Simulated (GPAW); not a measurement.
A run of GPAW 26.7.0 is set up as follows.

Contents of run.py:

```python
from ase.filters import FrechetCellFilter
from ase.io import read, write
from ase.optimize import LBFGS
from ase.units import GPa
from gpaw import GPAW, PW, setup_paths

setup_paths.insert(0, '.')

atoms = read('SnS2.xyz')

calc = GPAW(mode=PW(600),
            xc='BLYP',
            kpts={'size': (8, 8, 5), 'gamma': True},
            occupations={'name': 'fermi-dirac', 'width': 0.05},
            nbands=24,
            convergence={'density': 1e-05, 'forces': 0.0001},
            eigensolver='davidson',
            maxiter=150,
            txt='gpaw.txt')
atoms.calc = calc
opt = LBFGS(FrechetCellFilter(atoms, scalar_pressure=5 * GPa), trajectory='relax.traj', logfile='-')
done = opt.run(fmax=0.01, steps=100)
calc.write('gs.gpw')
write('result.traj', atoms)
print('Converged:', done)
print('Cell:', atoms.cell.cellpar().round(4))
print('Volume:', round(atoms.get_volume(), 4))
print(atoms.get_scaled_positions().round(5))
```

Contents of SnS2.xyz:

```xyz
3
Lattice="3.6390000000 0.0000000000 0.0000000000 -1.8195000000 3.1514664444 0.0000000000 0.0000000000 0.0000000000 5.8680000000" Properties=species:S:1:pos:R:3 pbc="T T T"
Sn     0.0000000000      0.0000000000      0.0000000000
S      1.8195000002      1.0504888147      4.4010000000
S     -0.0000000002      2.1009776297      1.4670000000
```

Potentials or basis: PAW data sets generated in the run's folder for this functional, pw.

Run with:

```sh
$ gpaw-setup -f BLYP S Sn
$ OMP_NUM_THREADS=1 python run.py
```

Q: Estimate the space group after relaxing (to 0.05 Å).

A: P-3m1 (No. 164).

Q: Estimate the band gap on the k mesh.

A: 1.09 eV, indirect (least direct gap 1.21 eV).

Q: Estimate the relaxed cell.

A: a = 3.713 Å, b = 3.713 Å, c = 5.660 Å, α = 90.00°, β = 90.00°, γ = 120.00°.

Q: Estimate the relaxed volume.

A: 22.53 Å³/atom.

The path:
```tsv
step	energy change (eV)	largest force (eV/Å)	pressure (GPa)	volume (Å³)
1	0.0000	0.4721	8.32	67.30
2	-0.0283	0.3346	7.37	67.74
3	-0.0856	0.0066	4.99	68.99
4	-0.0907	0.0286	4.76	69.11
5	-0.1042	0.0524	4.19	69.41
6	-0.1076	0.0149	4.07	69.43
7	-0.1028	0.0579	4.29	69.20
8	-0.0950	0.1039	4.58	68.92
9	-0.0853	0.1310	4.88	68.58
10	-0.0702	0.1330	5.21	68.08
11	-0.0570	0.0874	5.35	67.62
12	-0.0540	0.0270	5.20	67.51
13	-0.0566	0.0015	5.04	67.59
```

Caveat: the real-space grid changes only in steps as the cell moves; spin-orbit coupling is left out, which moves the levels of the heavy elements; an odd mesh through Γ misses points on the zone boundary, where band edges often lie; this functional lacks dispersion, which binds the layers, so the pressure and a relaxed spacing across them are unreliable.

Timing: the BLYP cell relaxation behind this (3 atoms in its input) needed 6.3 min (wall time) on one thread of Arm Neoverse V2. The host was shared with other jobs, which can slow a run.
